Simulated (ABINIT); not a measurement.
TaRu:

```xyz
2
Lattice="3.0530 0.0000 0.0000 0.0000 3.0530 0.0000 0.0000 0.0000 3.3890" Properties=species:S:1:pos:R:3 pbc="T T T"
Ta    1.5265    1.5265    1.6945
Ru    0.0000    0.0000    0.0000
```

```yaml
Program: ABINIT 10.8.3 (patched build)
Task: relaxation of cell and atoms
Functional: LDA
Potentials_or_basis: JTH PAW LDA v2.0
Cutoff: 517 eV
k_mesh: 9 × 9 × 8
Occupations: fermi-dirac, width 0.05 eV
Spin: no spin polarisation
```

At the start: pressure -10.5 GPa; volume 15.79 Å³/atom.

Question: How do energy, volume and symmetry change on relaxing?

Answer: Over 6 steps the energy falls by 21.1 meV/atom and the volume is 15.18 Å³/atom (-3.9 %); space group P4/mmm (No. 123, to 0.05 Å).

Step by step:
```csv
step,energy change (eV),largest force (eV/Å),pressure (GPa),volume (Å³)
1,0.0000,0.0000,-10.48,31.59
2,-0.0405,0.0000,-2.16,30.59
3,-0.0421,0.0000,0.14,30.34
4,-0.0421,0.0000,0.02,30.35
5,-0.0422,0.0000,-0.05,30.36
6,-0.0422,0.0000,-0.01,30.36
```

Final structure:
```yaml
crystal:
  lattice:
    - [3.00871, 0.00000, 0.00000]
    - [0.00000, 3.00871, 0.00000]
    - [0.00000, 0.00000, 3.35343]
  atoms:
    - { symbol: Ta, position: [0.50000, 0.50000, 0.50000] }
    - { symbol: Ru, position: [0.00000, 0.00000, 0.00000] }
```

The LDA cell relaxation behind this (2 atoms in its input) needed 3.5 min of wall time on one thread of Arm Neoverse V2. Command: `abinit run.abi > log 2>&1`. The host was shared, so the time is rough.
